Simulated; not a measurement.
# CuO (Tenorite) (C2/c): further runs, part 2 of 2

Earlier steps stand in the parts before.

## 4. Single point, LDA, 9.73 Å³/atom (volume scaled by 0.96)

Contents of input.yaml:

```yaml
crystal:
  lattice:
    - [2.3101994985, -1.6881714891, 0.0]
    - [2.3101994985, 1.6881714891, 0.0]
    - [-0.8385391614, 0.0, 4.9895114286]
  atoms:
    - { symbol: Cu, position: [0.5, 0.0, 0.5] }
    - { symbol: Cu, position: [0.0, 0.5, 0.0] }
    - { symbol: O, position: [0.4184, 0.5816, 0.75] }
    - { symbol: O, position: [0.5816, 0.4184, 0.25] }
hamiltonian:
  xc: lda
  pseudopotentials: { kind: paw }
kpoints:
  mp_grid: { grid: [10, 10, 5] }
scf:
  occupations: { method: fermi_dirac, width: 0.05 }
output:
  forces: true
  stress: true
  eigenvalues: true
```

Command:

```bash
$ dft run input.yaml --threads 2 --pin off --max-ram 5632MiB --backend cpu --events-out ev --progress --plain --runs-dir out
```

It took 4.7 s on 2 threads of Arm Neoverse V1, shared host; peak memory 0.39 GiB.

Results (log left out):

```yaml
Free_energy: -14219.2020 eV
Pressure: -2.3 GPa
Largest_force: 0.346 eV/Å
Band_gap_on_the_k_mesh: none (metal or under the smearing width)
```

Caveat: the pressure holds a Pulay correction of +1.0 GPa for the finite cutoff; the run has no spin polarisation; semilocal functionals often make such compounds metallic where correlation or magnetic order opens a gap, which also shifts bond lengths; the PAW data sets come from PBE, with cores solved anew for the run's functional, which leaves a small shift of forces and pressure.

## 5. Single point, LDA, 9.93 Å³/atom (volume scaled by 0.98)

Changes to input.yaml since step 4:

```diff
@@ -2,5 +2,5 @@
   lattice:
-    - [2.3101994985, -1.6881714891, 0.0]
-    - [2.3101994985, 1.6881714891, 0.0]
-    - [-0.8385391614, 0.0, 4.9895114286]
+    - [2.3261324123, -1.699814419, 0.0]
+    - [2.3261324123, 1.699814419, 0.0]
+    - [-0.8443223728, 0.0, 5.0239229397]
   atoms:
```

Command:

```bash
$ dft run input.yaml --threads 2 --pin off --max-ram 5632MiB --backend cpu --events-out ev --progress --plain --runs-dir out
```

Wall time 4.8 s (2 threads of Arm Neoverse V1, shared host); peak memory 0.39 GiB.

Results (log left out):

```yaml
Free_energy: -14219.1804 eV
Pressure: -6.2 GPa
Largest_force: 0.412 eV/Å
Band_gap_on_the_k_mesh: none (metal or under the smearing width)
```

Caveat: the pressure holds a Pulay correction of +1.0 GPa for the finite cutoff; the run has no spin polarisation; semilocal functionals often make such compounds metallic where correlation or magnetic order opens a gap, which also shifts bond lengths; the PAW data sets come from PBE, with cores solved anew for the run's functional, which leaves a small shift of forces and pressure.

## 6. Single point, LDA, 10.13 Å³/atom

Changes to input.yaml since step 5:

```diff
@@ -2,5 +2,5 @@
   lattice:
-    - [2.3261324123, -1.699814419, 0.0]
-    - [2.3261324123, 1.699814419, 0.0]
-    - [-0.8443223728, 0.0, 5.0239229397]
+    - [2.34185, -1.7113, 0.0]
+    - [2.34185, 1.7113, 0.0]
+    - [-0.8500274268, 0.0, 5.0578693947]
   atoms:
```

Potentials or basis: built-in PAW.

Command:

```bash
$ dft run input.yaml --threads 2 --pin off --max-ram 5632MiB --backend cpu --events-out ev --progress --plain --runs-dir out
```

Wall time 4.9 s (2 threads of Arm Neoverse V1, shared host); peak memory 0.4 GiB.

It converged, with:

```yaml
Free_energy: -14219.1403 eV
Pressure: -9.6 GPa
Largest_force: 0.473 eV/Å
Band_gap_on_the_k_mesh: none (metal or under the smearing width)
```

Caveat: the pressure holds a Pulay correction of +0.9 GPa for the finite cutoff; the run has no spin polarisation; semilocal functionals often make such compounds metallic where correlation or magnetic order opens a gap, which also shifts bond lengths; the PAW data sets come from PBE, with cores solved anew for the run's functional, which leaves a small shift of forces and pressure.

## 7. Single point, LDA, 10.34 Å³/atom (volume scaled by 1.02)

Changes to input.yaml since step 6:

```diff
@@ -2,5 +2,5 @@
   lattice:
-    - [2.34185, -1.7113, 0.0]
-    - [2.34185, 1.7113, 0.0]
-    - [-0.8500274268, 0.0, 5.0578693947]
+    - [2.3573593924, -1.7226334429, 0.0]
+    - [2.3573593924, 1.7226334429, 0.0]
+    - [-0.8556569116, 0.0, 5.0913661947]
   atoms:
```

Command:

```bash
$ dft run input.yaml --threads 2 --pin off --max-ram 5632MiB --backend cpu --events-out ev --progress --plain --runs-dir out
```

Wall time 5 s (2 threads of Arm Neoverse V1, shared host); peak memory 0.4 GiB.

The run converged. Its results:

```yaml
Free_energy: -14219.0839 eV
Pressure: -12.6 GPa
Largest_force: 0.528 eV/Å
Band_gap_on_the_k_mesh: none (metal or under the smearing width)
```

Caveat: the pressure holds a Pulay correction of +0.9 GPa for the finite cutoff; the run has no spin polarisation; semilocal functionals often make such compounds metallic where correlation or magnetic order opens a gap, which also shifts bond lengths; the PAW data sets come from PBE, with cores solved anew for the run's functional, which leaves a small shift of forces and pressure.

## 8. Single point, LDA, 10.54 Å³/atom (volume scaled by 1.04)

Changes to input.yaml since step 7:

```diff
@@ -2,5 +2,5 @@
   lattice:
-    - [2.3573593924, -1.7226334429, 0.0]
-    - [2.3573593924, 1.7226334429, 0.0]
-    - [-0.8556569116, 0.0, 5.0913661947]
+    - [2.3726673498, -1.7338196878, 0.0]
+    - [2.3726673498, 1.7338196878, 0.0]
+    - [-0.861213281, 0.0, 5.1244279405]
   atoms:
```

Command:

```bash
$ dft run input.yaml --threads 2 --pin off --max-ram 5632MiB --backend cpu --events-out ev --progress --plain --runs-dir out
```

Wall time 5 s (2 threads of Arm Neoverse V1, shared host); peak memory 0.4 GiB.

It converged, with:

* Free energy: -14219.0129 eV
* Pressure: -15.3 GPa
* Largest force: 0.579 eV/Å
* Band gap on the k mesh: none (metal or under the smearing width)

Caveat: the pressure holds a Pulay correction of +0.9 GPa for the finite cutoff; the run has no spin polarisation; semilocal functionals often make such compounds metallic where correlation or magnetic order opens a gap, which also shifts bond lengths; the PAW data sets come from PBE, with cores solved anew for the run's functional, which leaves a small shift of forces and pressure.

## 9. Single point, LDA, 10.74 Å³/atom (volume scaled by 1.06)

Changes to input.yaml since step 8:

```diff
@@ -2,5 +2,5 @@
   lattice:
-    - [2.3726673498, -1.7338196878, 0.0]
-    - [2.3726673498, 1.7338196878, 0.0]
-    - [-0.861213281, 0.0, 5.1244279405]
+    - [2.3877802882, -1.744863423, 0.0]
+    - [2.3877802882, 1.744863423, 0.0]
+    - [-0.8666988638, 0.0, 5.157068489]
   atoms:
@@ -21 +21,5 @@
   eigenvalues: true
+  write_density: true
+  write_potential: true
+  elf: true
+  volumetric_format: npy
```

Potentials or basis: built-in PAW.

Command:

```bash
$ dft run input.yaml --threads 2 --pin off --max-ram 5632MiB --backend cpu --events-out ev --progress --plain --runs-dir out
```

Wall time 7.1 s (2 threads of Arm Neoverse V1, shared host); peak memory 0.41 GiB.

It converged, with:

- Free energy: -14218.9291 eV
- Pressure: -17.7 GPa
- Largest force: 0.625 eV/Å
- Band gap on the k mesh: none (metal or under the smearing width)

Caveat: the pressure holds a Pulay correction of +0.9 GPa for the finite cutoff; the run has no spin polarisation; semilocal functionals often make such compounds metallic where correlation or magnetic order opens a gap, which also shifts bond lengths; the PAW data sets come from PBE, with cores solved anew for the run's functional, which leaves a small shift of forces and pressure.

## 10. Equation of state, LDA

This step only gathers the single runs of the series.

What came out:

```
Equilibrium volume                        : 9.62 Å³/atom
Bulk modulus at fixed shape and positions : 208 GPa
Pressure derivative of the bulk modulus   : 4.7
```

Energy against volume, from the lowest point:
| volume (Å³/atom) | energy (meV/atom) |
| --- | --- |
| 9.527 | 0.00 |
| 9.730 | 0.17 |
| 9.932 | 5.58 |
| 10.135 | 15.60 |
| 10.338 | 29.70 |
| 10.540 | 47.44 |
| 10.743 | 68.39 |

Caveat: the cell was scaled at fixed shape and fractional positions, which overstates the stiffness of a crystal with free parameters, most of all of layers and chains; the run has no spin polarisation.
